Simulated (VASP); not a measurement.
# RbCl (Pm-3m) in VASP: further runs

Runs on RbCl. Level: PBE. Tasks: single point, relaxation of cell and atoms.

All numbers are computed with VASP 6.6.1; they aren't measurements. Logs are shortened: lines on timing, memory, paths and dates and some standing lists are left out, and cuts for length are marked.

### 1 Starting point

Symmetry: Pm-3m, No. 221, cubic system. The conventional cell has a = 3.998 Å, b = 3.998 Å, c = 3.998 Å, α = 90.00°, β = 90.00°, γ = 90.00°. Around Rb (site symmetry m-3m) lie 8 Cl at 3.46 Å. Around Cl (site symmetry m-3m) lie 8 Rb at 3.46 Å.

Measurements of this composition are mostly on another form, of space group No. 225.

### 2 Single point, PBE

INCAR reads:

```
SYSTEM = RbCl
ALGO     = Fast           ! electronic algorithm
EDIFF    = 1E-7           ! SCF threshold, eV
ENCUT    = 520            ! plane-wave cutoff, eV
GGA      = PE             ! functional
ISIF     = 2              ! what is computed and relaxed
ISMEAR   = 0              ! smearing method
LASPH    = .TRUE.         ! aspherical terms in the spheres
LCHARG   = .TRUE.         ! write CHGCAR
LELF     = .TRUE.         ! ELF
LREAL    = .FALSE.        ! projectors in reciprocal space
LVHAR    = .TRUE.       
LWAVE    = .FALSE.        ! write WAVECAR
NBANDS   = 15             ! bands
NELM     = 100            ! most SCF steps
PREC     = Accurate       ! precision mode
SIGMA    = 0.02           ! smearing width, eV
```

KPOINTS reads:

```
k-points
0
G
  6 6 6
  0 0 0
```

POSCAR reads:

```
RbCl
1.0
    3.9984793608      0.0000000000      0.0000000000
    0.0000000000      3.9984793608      0.0000000000
    0.0000000000      0.0000000000      3.9984793608
Rb Cl
1 1
Direct
    0.0000000000      0.0000000000      0.0000000000
    0.5000000000      0.5000000000      0.5000000000
```

Potentials or basis: VASP PAW PBE potentials, release 64 (Rb_sv, Cl).

Started as:

```bash
> cat potpaw_PBE.64/Rb_sv/POTCAR potpaw_PBE.64/Cl/POTCAR > POTCAR
> mpirun -np 1 vasp_std > vasp.out
```

OUTCAR:

```text
SYSTEM = RbCl
   EDIFF = 1E-7
   ENCUT = 520
   GGA = PE
   ISIF = 2
   ISMEAR = 0
   LASPH = .TRUE.
   LREAL = .FALSE.
   NELM = 100
   PREC = Accurate

 ion  position               nearest neighbor table
   1  0.000  0.000  0.000-   2 3.46   2 3.46   2 3.46   2 3.46   2 3.46   2 3.46   2 3.46   2 3.46

   2  0.500  0.500  0.500-   1 3.46   1 3.46   1 3.46   1 3.46   1 3.46   1 3.46   1 3.46   1 3.46

  LATTYP: Found a simple cubic cell.
 ALAT       =     3.9984793608

  Lattice vectors:

 A1 = (   3.9984793608,   0.0000000000,   0.0000000000)
 A2 = (   0.0000000000,   3.9984793608,   0.0000000000)
 A3 = (   0.0000000000,   0.0000000000,   3.9984793608)

Analysis of symmetry for initial positions (statically):
=====================================================================
 Subroutine PRICEL returns:
 Original cell was already a primitive cell.

 Routine SETGRP: Setting up the symmetry group for a
 simple cubic supercell.

 Subroutine GETGRP returns: Found 48 space group operations
 (whereof 48 operations were pure point group operations)
 out of a pool of 48 trial point group operations.

The static configuration has the point symmetry O_h .

Analysis of symmetry for dynamics (positions and initial velocities):
=====================================================================
 Subroutine PRICEL returns:
 Original cell was already a primitive cell.

 Routine SETGRP: Setting up the symmetry group for a
 simple cubic supercell.

 Subroutine GETGRP returns: Found 48 space group operations
 (whereof 48 operations were pure point group operations)
 out of a pool of 48 trial point group operations.

The dynamic configuration has the point symmetry O_h .

 Subroutine INISYM returns: Found 48 space group operations
 (whereof 48 operations are pure point group operations),
 and found     1 'primitive' translations

----------------------------------------------------------------------------------------

                                     Primitive cell

  volume of cell :      63.9270

  direct lattice vectors                    reciprocal lattice vectors
     3.998479361  0.000000000  0.000000000     0.250095076  0.000000000  0.000000000
     0.000000000  3.998479361  0.000000000     0.000000000  0.250095076  0.000000000
     0.000000000  0.000000000  3.998479361     0.000000000  0.000000000  0.250095076

  length of vectors
     3.998479361  3.998479361  3.998479361     0.250095076  0.250095076  0.250095076

  position of ions in fractional coordinates (direct lattice)
     0.000000000  0.000000000  0.000000000
     0.500000000  0.500000000  0.500000000

  ion indices of the primitive-cell ions
   primitive index   ion index
                 1           1
                 2           2

----------------------------------------------------------------------------------------

 KPOINTS: k-points

Automatic generation of k-mesh.
 Grid dimensions read from file:
 generate k-points for:    6    6    6

 Generating k-lattice:

  Cartesian coordinates                     Fractional coordinates (reciprocal lattice)
     0.041682513  0.000000000  0.000000000     0.166666667  0.000000000  0.000000000
     0.000000000  0.041682513  0.000000000     0.000000000  0.166666667  0.000000000
     0.000000000  0.000000000  0.041682513     0.000000000  0.000000000  0.166666667

  Length of vectors
     0.041682513  0.041682513  0.041682513

  Shift w.r.t. Gamma in fractional coordinates (k-lattice)
     0.000000000  0.000000000  0.000000000

 Subroutine IBZKPT returns following result:
 ===========================================

 Found     20 irreducible k-points:

 Following reciprocal coordinates:
            Coordinates               Weight
  0.000000  0.000000  0.000000      1.000000
  0.166667  0.000000  0.000000      6.000000
  0.333333  0.000000  0.000000      6.000000
  0.500000  0.000000  0.000000      3.000000
  0.166667  0.166667  0.000000     12.000000
  0.333333  0.166667  0.000000     24.000000
[... 12 lines left out ...]
  0.500000  0.500000  0.333333      6.000000
  0.500000  0.500000  0.500000      1.000000
   k-points           NKPTS =     20   k-points in BZ     NKDIM =     20   number of bands    NBANDS=     15
   number of dos      NEDOS =    301   number of ions     NIONS =      2
   total plane-waves  NPLWV =  27000
   dimension x,y,z NGX =    30 NGY =   30 NGZ =   30
   dimension x,y,z NGXF=    60 NGYF=   60 NGZF=   60
   ions per type =               1   1
   NGX,Y,Z   is equivalent  to a cutoff of  12.47, 12.47, 12.47 a.u.
   NGXF,Y,Z  is equivalent  to a cutoff of  24.95, 24.95, 24.95 a.u.
 SYSTEM =  RbCl
   PREC   = accura    normal or accurate (medium, high low for compatibility)
   ISTART =      0    job   : 0-new  1-cont  2-samecut
   ICHARG =      2    charge: 1-file 2-atom 10-const
   ISPIN  =      1    spin polarized calculation?
   LNONCOLLINEAR =      F non collinear calculations
   LSORBIT =      F    spin-orbit coupling
   LASPH  =      T    aspherical Exc in radial PAW
   ENCUT  =  520.0 eV  38.22 Ry    6.18 a.u.   7.43  7.43  7.43*2*pi/ulx,y,z
   NELM   =    100;   NELMIN=  2; NELMDL= -5     # of ELM steps
   EDIFF  = 0.1E-06   stopping-criterion for ELM
   LREAL  =      F    real-space projection
   EDIFFG = 0.1E-05   stopping-criterion for IOM
   NSW    =      0    number of steps for IOM
   IBRION =     -1    ionic relax: 0-MD 1-quasi-New 2-CG
   NFREE  =      0    steps in history (QN), initial steepest desc. (CG)
   ISIF   =      2    stress and relaxation
   ISYM   =      2    0-nonsym 1-usesym 2-fastsym
   POTIM  = 0.5000    time-step for ionic-motion
   TEBEG  =    0.0;   TEEND  =   0.0 temperature during run
   PSTRESS=    0.0 pullay stress
   NELECT =      16.0000    total number of electrons
   NUPDOWN=      -1.0000    fix difference up-down
   EMIN   =  10.00;   EMAX   =-10.00  energy-range for DOS
   EFERMI =   0.00;   METHOD = LEGACY
   ISMEAR =     0;   SIGMA  =   0.02  broadening in eV -4-tet -1-fermi 0-gaus
   EFERMI_NEDOS =   21; number of points for ismear=-14 and -15
   IALGO  =     68    algorithm
   IMIX   =      4    mixing-type and parameters
     AMIX     =   0.40;   BMIX     =  1.00
     AMIX_MAG =   1.60;   BMIX_MAG =  1.00
  volume/ion in A,a.u.               =      31.96       215.70
  Fermi-wavevector in a.u.,A,eV,Ry     =   1.031700  1.949630 14.482099  1.064404
  Thomas-Fermi vector in A             =   2.165861
   LORBIT       =      0    0 simple, 1 ext, 2 COOP (PROOUT), +10 PAW based schemes
   GGA     = PE    functional components
   LHFCALC =     F    Hartree Fock is set to
   AEXX    =    0.0000 exact exchange contribution
   IVDW    =     0    specifies the selected vdW correction
   LEPSILON=     F    determine dielectric tensor
   LRPA    =     F    only Hartree local field effects (RPA)
 non-spin polarized calculation
 RMM-DIIS sequential band-by-band and
 Gauss-broadening in eV      SIGMA  =   0.02
  energy-cutoff  :      520.00
  volume of cell :       63.93
 maximum number of plane-waves:      1750
 NGX is ok and might be reduce to    30
   NGX = 15   NGY = 15   NGZ = 15

 number of electron      15.9999998 magnetization

 Free energy of the ion-electron system (eV)
  ---------------------------------------------------
  ext. energy  EPLUGINS =         0.00000000
  ---------------------------------------------------
  free energy    TOTEN  =        -6.55325971 eV

  energy without entropy =       -6.55325971  energy(sigma->0) =       -6.55325971

 E-fermi :  -0.7669     XC(G=0):  -7.9519

 val. band max:       -0.9614438140   @ k =   0.5000   0.5000   0.0000
 cond. band min:       3.8024484145   @ k =   0.0000   0.0000   0.0000
 fundamental gap:      4.7638922285
 Fermi energy:        -0.7669066139

 k-point     1 :       0.0000    0.0000    0.0000
  band No.  band energies     occupation
      1     -25.6003      2.00000
      2     -13.2859      2.00000
      3      -9.5325      2.00000
      4      -9.5325      2.00000
      5      -9.5325      2.00000
      6      -1.0585      2.00000
      7      -1.0585      2.00000
      8      -1.0585      2.00000
      9       3.8024      0.00000
     10       5.3098      0.00000
     11       5.3098      0.00000
     12       9.8613      0.00000
     13       9.8613      0.00000
     14       9.8613      0.00000
     15      12.7747      0.00000

 k-point     2 :       0.1667    0.0000    0.0000
  band No.  band energies     occupation
      1     -25.5930      2.00000
      2     -13.2881      2.00000
      3      -9.5878      2.00000
      4      -9.5182      2.00000
      5      -9.5182      2.00000
      6      -1.4569      2.00000
      7      -1.0792      2.00000
      8      -1.0792      2.00000
      9       4.4208      0.00000
     10       5.5220      0.00000
     11       5.8594      0.00000
     12       9.6941      0.00000
     13       9.6941      0.00000
     14      10.0238      0.00000
     15      11.5331      0.00000

 k-point     3 :       0.3333    0.0000    0.0000
  band No.  band energies     occupation
      1     -25.5785      2.00000
      2     -13.2952      2.00000
      3      -9.6869      2.00000
      4      -9.4891      2.00000
      5      -9.4891      2.00000
      6      -2.1002      2.00000
      7      -1.1224      2.00000
      8      -1.1224      2.00000
      9       5.7715      0.00000
     10       6.0971      0.00000
     11       6.9423      0.00000
     12       9.5138      0.00000
     13       9.5138      0.00000
     14       9.7745      0.00000
     15      10.4272      0.00000

 k-point     4 :       0.5000    0.0000    0.0000
  band No.  band energies     occupation
      1     -25.5711      2.00000
      2     -13.3001      2.00000
      3      -9.7310      2.00000
      4      -9.4744      2.00000
      5      -9.4744      2.00000
      6      -2.3751      2.00000
      7      -1.1449      2.00000
      8      -1.1449      2.00000
      9       6.5707      0.00000
     10       6.9027      0.00000
     11       7.1131      0.00000
     12       8.8710      0.00000
     13       9.5098      0.00000
     14       9.5098      0.00000
     15      11.3099      0.00000
[... 235 lines left out ...]
 k-point    18 :       0.5000    0.3333    0.3333
  band No.  band energies     occupation
      1     -25.5318      2.00000
      2     -13.0711      2.00000
      3      -9.8485      2.00000
      4      -9.7605      2.00000
      5      -9.7341      2.00000
      6      -1.9713      2.00000
      7      -1.8670      2.00000
      8      -1.6946      2.00000
      9       7.1119      0.00000
     10       7.4104      0.00000
     11       7.8209      0.00000
     12       8.4225      0.00000
     13       8.8314      0.00000
     14       9.0458      0.00000
     15      12.1213      0.00000

 k-point    19 :       0.5000    0.5000    0.3333
  band No.  band energies     occupation
      1     -25.5253      2.00000
      2     -13.0393      2.00000
      3      -9.8429      2.00000
      4      -9.8429      2.00000
      5      -9.7247      2.00000
      6      -1.9971      2.00000
      7      -1.9971      2.00000
      8      -1.8348      2.00000
      9       7.3207      0.00000
     10       7.8585      0.00000
     11       8.0216      0.00000
     12       8.0216      0.00000
     13       9.3200      0.00000
     14       9.3200      0.00000
     15      12.1633      0.00000

 k-point    20 :       0.5000    0.5000    0.5000
  band No.  band energies     occupation
      1     -25.5189      2.00000
      2     -13.0138      2.00000
      3      -9.8169      2.00000
      4      -9.8169      2.00000
      5      -9.8169      2.00000
      6      -2.0758      2.00000
      7      -2.0758      2.00000
      8      -2.0758      2.00000
      9       8.5160      0.00000
     10       8.5160      0.00000
     11       8.5160      0.00000
     12       8.5507      0.00000
     13       8.5507      0.00000
     14       8.5507      0.00000
     15      12.1202      0.00000

------------------------ aborting loop because EDIFF is reached ----------------------------------------

  FORCE on cell =-STRESS in cart. coord.  units (eV):
  Direction    XX          YY          ZZ          XY          YZ          ZX
  --------------------------------------------------------------------------------------
  -------------------------------------------------------------------------------------
  Total        0.0197066      0.0197066      0.0197066     -0.0000000     -0.0000000      0.0000000
  in kB        0.4938992      0.4938992      0.4938992     -0.0000000     -0.0000000      0.0000000
  external PRESSURE =       0.4938992 kB  Pullay stress =       0.0000000 kB

 VOLUME and BASIS-vectors are now :
 -----------------------------------------------------------------------------
  energy-cutoff  :      520.00
  volume of cell :       63.93
      direct lattice vectors                 reciprocal lattice vectors
     3.998479361  0.000000000  0.000000000     0.250095076  0.000000000  0.000000000
     0.000000000  3.998479361  0.000000000     0.000000000  0.250095076  0.000000000
     0.000000000  0.000000000  3.998479361     0.000000000  0.000000000  0.250095076

 POSITION                                       TOTAL-FORCE (eV/Angst)
 -----------------------------------------------------------------------------------
      0.00000      0.00000      0.00000         0.000000      0.000000      0.000000
      1.99924      1.99924      1.99924         0.000000      0.000000      0.000000
 -----------------------------------------------------------------------------------
    total drift:                                0.000000      0.000000     -0.000000

  FREE ENERGIE OF THE ION-ELECTRON SYSTEM (eV)
  ---------------------------------------------------
  free  energy   TOTEN  =        -6.5532597070 eV

  energy  without entropy=       -6.5532597070  energy(sigma->0) =       -6.55325971
```

Run time: 21 s. Hardware: 1 thread of Intel Xeon 6975P-C (Granite Rapids), shared host; peak memory 0.16 GiB.

Results:

```
Free energy            : -6.5533 eV
Pressure               : 0.0 GPa
Band gap on the k mesh : 4.76 eV, indirect (least direct gap 4.86 eV)
```

A k mesh can miss the band edges. As with any semilocal functional, this PBE gap is likely too small.

(Part 1 of 2 ends here.)
